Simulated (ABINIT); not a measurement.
Te2Pd (Merenskyite):

```
Te Pd
1.0
     4.03650    0.00000    0.00000
    -2.01825    3.49571    0.00000
     0.00000    0.00000    5.12620
Te Pd
2 1
Direct
  0.66667 0.33333 0.75000
  0.33333 0.66667 0.25000
  0.00000 0.00000 0.00000
```

Base run:

| Property | Result |
| --- | --- |
| Program | ABINIT 10.8.3 (patched build) |
| Functional | PBE |
| Potentials or basis | SG15 NC PBE v1.2 |
| Cutoff | 816 eV |
| k mesh | 8 × 8 × 5 |
| Occupations | fermi-dirac, width 0.05 eV |
| Spin | no spin polarisation |

Its results: band gap on the k mesh none (metal or under the smearing width); pressure 7.2 GPa; largest force 1.006 eV/Å.

Q: After a change of settings the same cell gave: band gap on the k mesh none (metal or under the smearing width); pressure 7.7 GPa; largest force 1.077 eV/Å. Which change was it?
A. functional from PBE to revPBE; potentials or basis from SG15 NC PBE v1.2 to JTH PAW PBE v2.0; cutoff from 816 eV to 707 eV; valence electrons from 50 to 30
B. functional from PBE to WC; potentials or basis from SG15 NC PBE v1.2 to JTH PAW PBE v2.0; cutoff from 816 eV to 707 eV; valence electrons from 50 to 30
C. potentials or basis from SG15 NC PBE v1.2 to JTH PAW PBE v2.0; cutoff from 816 eV to 707 eV; valence electrons from 50 to 30
D. functional from PBE to BLYP; potentials or basis from SG15 NC PBE v1.2 to JTH PAW PBE v2.0; cutoff from 816 eV to 707 eV; valence electrons from 50 to 30

A: C.

Caveats: the cell's inner coordinates are idealised or old, which leaves forces on the atoms.

Time and hardware: 15 timed runs behind this (inputs of 3 atoms) took 94 s to 10 min of wall time each (median 1.9 min), on one thread of Arm Neoverse V2 or Intel Xeon 6975P-C (Granite Rapids). For example: revPBE single point, 94 s; WC single point, 97 s; BLYP single point, 1.8 min; PBE single point (7 runs), 1.9 to 10 min each. Launch command: `abinit run.abi > log 2>&1`. The times give a sense of scale, and aren't a controlled comparison. The hosts were shared with other jobs, which can slow a run.
